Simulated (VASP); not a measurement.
YSb, 2 atoms in the cell. Symmetry: Fm-3m, No. 225, cubic system. The conventional cell has a = 6.118 Å, b = 6.118 Å, c = 6.118 Å, α = 90.00°, β = 90.00°, γ = 90.00°. Y (site symmetry m-3m) is surrounded by 6 Sb at 3.06 Å. Around Sb (site symmetry m-3m) lie 6 Y at 3.06 Å. 

* Program: VASP 6.6.1
* Task: density of states
* Functional: PBEsol
* Potentials or basis: VASP PAW PBE potentials, release 64 (Y_sv, Sb)
* Cutoff: 350 eV
* k mesh: 12 × 12 × 12
* Occupations: gaussian, width 0.1 eV
* Spin: no spin polarisation
* k mesh for the DOS: 18 × 18 × 18
* Occupations for the DOS: tetrahedron
* Further INCAR settings: ALGO = Fast; EDIFF = 1e-07

Potentials or basis: VASP PAW PBE potentials, release 64 (Y_sv, Sb).

Command:

```console
$ cat potpaw_PBE.64/Y_sv/POTCAR potpaw_PBE.64/Sb/POTCAR > POTCAR
$ cp INCAR.step1 INCAR
$ cp KPOINTS.step1 KPOINTS
$ mpirun -np 1 vasp_std > vasp.out
$ cp INCAR.step2 INCAR
$ cp KPOINTS.step2 KPOINTS
$ mpirun -np 1 vasp_std > vasp.out
```

Hardware: 1 thread of Intel(R) Xeon(R) Platinum 8488C (Sapphire Rapids), on a shared host.

**Question.** Estimate the wall time of this run.

**Answer.** It took 2.7 min on 1 thread of Intel(R) Xeon(R) Platinum 8488C (Sapphire Rapids), with other jobs on the host, peak memory 0.23 GiB. Counts: scf iterations 13, k points 195.
